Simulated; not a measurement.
# Ti₅Si₃, one structure, two calculations

Cell: a structure deposited in the COD, ions relaxed with PBE at fixed cell.

Space group P6_3/mcm (No. 193); a = 7.4650, c = 5.1620 Å, γ = 120.00°.

| site | Wyckoff | site symmetry | x | y | z |
| --- | --- | --- | --- | --- | --- |
| Ti1 | 4d | 3.2 | 0.3333 | 0.6667 | 0.0000 |
| Ti5 | 6g | m2m | 0.2507 | 0.0000 | 0.2500 |
| Si | 6g | m2m | 0.6083 | 0.0000 | 0.2500 |

One atom of each set is listed.

First run. Method: Kohn–Sham DFT, PBE, plane waves and PAW, scalar-relativistic, 420 eV cutoff, Γ-centred 6×6×7 k-points, Fermi–Dirac smearing 0.05 eV.

```tsv
site	V_zz (10²¹ V/m²)	η
Ti1	-1.25	0.00
Ti5	-3.79	0.21
Si	3.28	0.62
```

Second run. The same atoms and settings, except that the functional is LDA.

(1) What does the second run give?

Results:

(1) 

```
site   V_zz     η  change of V_zz
 Ti1  -1.31  0.00           -0.06
 Ti5  -3.77  0.23           +0.02
  Si   3.32  0.62           +0.04
```

The largest change of V_zz is on Ti1, from -1.25 to -1.31. In per cent, |V_zz| changes by -1 on Ti, +1 on Si (all sites that start above 2).

With no gap above 0.1 eV, as in a metal, the gradients converge slowly in k; expect changes of a tenth or more on a denser mesh.
For the second run: At this cell the LDA pressure is -8 GPa, so with LDA the cell would shrink if it were relaxed.

Run times: of two timed runs behind this (inputs of 16 atoms), the shorter took 5.2 s of wall time and the longer 17 s, on 4 threads of AMD EPYC 9R45 (Zen 5). Launch command: `dft run input.yaml --threads 4 --pin off --max-ram 8192MiB --backend cpu --events-out ev --progress --plain --runs-dir out`. The hosts were shared, and the program was a development build.
